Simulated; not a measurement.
A plane-wave DFT run (scalar-relativistic PAW potentials unless the input names others): input and command.

```yaml
crystal:
  lattice:
    - [0.0, 3.073513, 3.073513]
    - [3.073513, 0.0, 3.073513]
    - [3.073513, 3.073513, 0.0]
  atoms:
    - { symbol: In, position: [-0.0431371273, 0.0, 0.0] }
    - { symbol: Sb, position: [0.5, 0.5, 0.5] }
basis:
  ecutwfc: 420
kpoints:
  mp_grid: { grid: [14, 14, 14] }
hamiltonian:
  xc: pbesol
  pseudopotentials: { kind: nc }
scf:
  occupations: { method: gaussian, width: 0.15 }
  max_iter: 75
output:
  forces: true
  eigenvalues: true
  stress: true
magnetization:
  spin_polarized: true
  spin_orbit: true
```

```bash
dft run input.yaml --threads 1 --pin off --max-ram 2560MiB --backend cpu --events-out ev --progress --plain --runs-dir out
```

Task: Will this input run?

Result: The program refuses it, because of spin-orbit coupling on scalar files and without noncollinear: true (magnetization: not typed → {"spin_polarized": true, "spin_orbit": true}; hamiltonian.pseudopotentials: not typed → {"kind": "nc"}). Without those keys it is accepted.

Abridged log:
```
Error: 2 input errors — fix all and re-run
  1. inconsistent input (magnetization.spin_orbit, magnetization.noncollinear): true requires noncollinear: true — spin–orbit coupling acts on 2-spinor wavefunctions; set both flags
  2. inconsistent input (magnetization.spin_orbit, hamiltonian.pseudopotentials.kind): true requires a fully-relativistic hamiltonian.pseudopotentials.kind (nc_fr or paw_fr), or kind: all_electron without datasets and paw, which then solves Dirac's equation on LAPW. paw_fr resolves this project's PAW files (source: dft) by j as it reads them
```